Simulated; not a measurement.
**Na3Ca3AlAs4: As-75 NMR of the central transition**

Cell: an entry of the Crystallography Open Database (COD) whose atoms were relaxed with PBE, the cell held.

Space group P6_3mc (No. 186); a = 9.3990, c = 7.2100 Å, γ = 120.00°.

```csv
site,Wyckoff,site symmetry,x,y,z
Na,6c,.m.,0.1369,0.8631,0.1724
Ca,6c,.m.,0.5252,0.4748,0.0005
Al,2b,3m.,0.3333,0.6667,0.8781
As15,6c,.m.,0.1896,0.8104,0.7719
As21,2b,3m.,0.3333,0.6667,0.2282
```

One atom of each set is listed.

Computed with an electronic-structure code: DFT, PBE, plane waves and PAW, scalar-relativistic, 420 eV cutoff, Γ-centred 4×4×4 k-points, Fermi–Dirac smearing 0.02 eV.

As-75 has I = 3/2 and Q = 311.0 mb (Pyykkö 2018); at 28.2 T its Larmor frequency is ν₀ = 206.3 MHz. Only the quadrupole interaction is simulated: positions count from each site's isotropic chemical shift, and shift anisotropy, dipolar and J coupling are left out.

The As sites: As15 (6 atoms; 1 Al at 2.46 Å; also 3 Na at 2.85–3.01 Å, 4 Ca at 3.04–3.26 Å); As21 (2 atoms; 1 Al at 2.52 Å; also 3 Ca at 3.03 Å, 3 Na at 3.22 Å).

Fitted components of the simulated spectrum:

```json
{"component": "A", "|C_Q| (MHz)": "14.9", "η": "0.00"}
{"component": "B", "|C_Q| (MHz)": "39.8", "η": "0.51"}
```

(1) Which site most likely gives which component?

Results:

(1) By the calculation, A is As21, B is As15. An axis of threefold or higher order runs through As21, so V_zz lies along it and η is zero. At As15 V_zz points along its bond to Al (within 4°). Like point charges on the first shell alone (each adding as 1/d³) would give the same order.

Run time: the run behind this (22 atoms in its input) needed 4.7 min of wall time on one thread of Intel Xeon Platinum 8259CL (Skylake/Cascade Lake), with a peak memory of 1.4 GiB. The command was `dft run input.yaml --threads 1 --pin off --max-ram 3072MiB --backend cpu --events-out ev --progress --plain --runs-dir out`. The host was shared, so the time is rough. The program was a development build.
